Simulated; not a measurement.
Crystal: BW.

```xyz
4
Lattice="1.5809 -4.2411 0.0000 1.5809 4.2411 0.0000 0.0000 0.0000 3.0951" Properties=species:S:1:pos:R:3 pbc="T T T"
W     1.5809    3.0145    0.7738
W     1.5809   -3.0145    2.3213
B     1.5809    0.5176    0.7738
B     1.5809   -0.5176    2.3213
```

The cell comes from a database or a generator and needn't be the stable form of this composition.

Program: an electronic-structure code. Alike in all runs: task single point; potentials or basis built-in PAW; no spin polarisation; cell as given; k mesh 5 × 5 × 5; cutoff (eV) 500; smearing fermi-dirac 0.05 eV; the mesh is coarse, so values aren't converged.

Question: Order these runs on this cell by their pressure, lowest first.
A. level r2SCAN0 form with a typed share of exact exchange; share of exact exchange 0.35
B. level r2SCAN0 form with a typed share of exact exchange; share of exact exchange 0
C. level r2SCAN0; share of exact exchange 0.25
D. level r2SCAN0 form with a typed share of exact exchange; share of exact exchange 0.1
E. level r2SCAN0 form with a typed share of exact exchange; share of exact exchange 0.5

Answer: E (-12.1 GPa), A (-8.9 GPa), C (-6.7 GPa), D (-3.4 GPa), B (-1.1 GPa).

Caveats: all runs use coarse meshes; the PAW data sets come from PBE, with cores solved anew for the run's functional, which leaves a small shift of forces and pressure; the thresholds are loose for stress (some runs).

Timing: 5 timed runs behind this (inputs of 4 atoms) needed 1.7 to 46 s of wall time each (median 37 s), on 2 threads of Intel Xeon Platinum 8488C (Sapphire Rapids). For example: r2SCAN0 single point, 37 s. Launch command: `dft run input.yaml --threads 2 --pin off --max-ram 5632MiB --backend cpu --events-out ev --progress --plain --runs-dir out`. The hosts were shared with other jobs. The program was a development build.
